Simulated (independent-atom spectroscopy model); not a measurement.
**NaTaN₂: photoelectron survey**

Material: NaTaN₂, density 8.089 g/cm³ (from a DFT-relaxed cell). Simulated survey. Each area is atoms × Dirac-Hartree-Slater cross section × dipole angular factor (unpolarised light) × TPP-2M mean free path, with flat transmission and tabulated elemental binding energies, so there are no chemical shifts. The TPP-2M gap parameter is set to 0, which shortens the paths if the solid is an insulator. At this photon energy non-dipole terms are ignored and TPP-2M is extrapolated. Listed are full shells bound by more than 14 eV, with kinetic energy above 150 eV and area above 1 % of the strongest (a doublet is listed only if both partners pass the cuts on binding and kinetic energy, and then whole if its stronger partner passes 1 %); Auger lines and the 2s levels of N, O and F are left out, and shallow levels are bands in real solids.

Conditions: photon energy 5414.7 eV, 90° between source and analyser.

| binding energy (eV) | assignment | relative intensity |
| --- | --- | --- |
| 21.6 | Ta 4f7/2 | 2.4 |
| 23.5 | Ta 4f5/2 | 2.0 |
| 32.7 | Ta 5p3/2 | 4.5 |
| 42.2 | Ta 5p1/2 | 2.6 |
| 63.5 | Na 2s | 1.0 |
| 69.7 | Ta 5s | 2.8 |
| 226.4 | Ta 4d5/2 | 23.3 |
| 237.9 | Ta 4d3/2 | 17.6 |
| 400.9 | Ta 4p3/2 | 30.5 |
| 401.6 | N 1s | 5.4 |
| 463.4 | Ta 4p1/2 | 16.3 |
| 563.4 | Ta 4s | 14.3 |
| 1070.8 | Na 1s | 15.2 |
| 1735.0 | Ta 3d5/2 | 100.0 |
| 1793.0 | Ta 3d3/2 | 73.5 |
| 2194.0 | Ta 3p3/2 | 93.5 |
| 2469.0 | Ta 3p1/2 | 44.9 |
| 2708.0 | Ta 3s | 32.3 |

Question: How do the shares of the listed intensity compare with the atomic fractions?

Answer: Ta: 95.5 % of the intensity, 25.0 % of the atoms; Na: 3.4 % of the intensity, 25.0 % of the atoms; N: 1.1 % of the intensity, 50.0 % of the atoms. Subshell cross sections and mean free paths differ from peak to peak.
